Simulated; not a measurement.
Superlattices of relaxed bulk Ir (Fm-3m, 14.50 Å³/atom, gap on the mesh 0.00 eV) and Rh in the same structure; m/n counts planes of the exchanged element, first for Ir. Cell and atoms are relaxed, and the formation energy counts from both relaxed end members.

All numbers below come from DFT PBE, scalar-relativistic, plane waves, PAW.

Settings: cutoff 420 eV, Γ-centred mesh 14×14×4 on the computed 6-atom cell, Gaussian smearing of 0.10 eV; no spin polarisation.

Start (5/1 along [001]):

```xyz
6
Lattice="2.7322 0.0000 0.0000 0.0000 2.7322 0.0000 0.0000 0.0000 11.5916" Properties=species:S:1:pos:R:3 pbc="T T T"
Ir    0.0000    0.0000    0.0000
Ir    1.3661    1.3661    1.9319
Ir    0.0000    0.0000    3.8639
Ir    1.3661    1.3661    5.7958
Ir    0.0000    0.0000    7.7278
Rh    1.3661    1.3661    9.6597
```

**Question.** What does the relaxation give?

**Answer.** The free energy falls by 1 meV/atom.

* formation energy (meV/atom): -3.8
* volume (Å³/atom): 14.42
* gap on the mesh (eV): 0

Relaxed structure:
```yaml
crystal:
  lattice:
    - [2.73259, 0.00000, 0.00000]
    - [0.00000, 2.73259, 0.00000]
    - [0.00000, 0.00000, 11.58904]
  atoms:
    - { symbol: Ir, position: [0.00000, 0.00000, 0.00050] }
    - { symbol: Ir, position: [0.50000, 0.50000, 0.16553] }
    - { symbol: Ir, position: [0.00000, 0.00000, 0.33333] }
    - { symbol: Ir, position: [0.50000, 0.50000, 0.50114] }
    - { symbol: Ir, position: [0.00000, 0.00000, 0.66617] }
    - { symbol: Rh, position: [0.50000, 0.50000, 0.83333] }
```

Spin-orbit coupling is left out, which matters for the bands of heavy elements.

Small energy differences in metals hang on the k mesh (about 10 mJ/m² or 1 to 2 meV/atom on the mesh of the relaxation).

The run took 3.7 min on 2 threads of Intel(R) Xeon(R) Processor @ 2.50GHz (Skylake/Cascade Lake), with other jobs on the host, peak memory 0.72 GiB.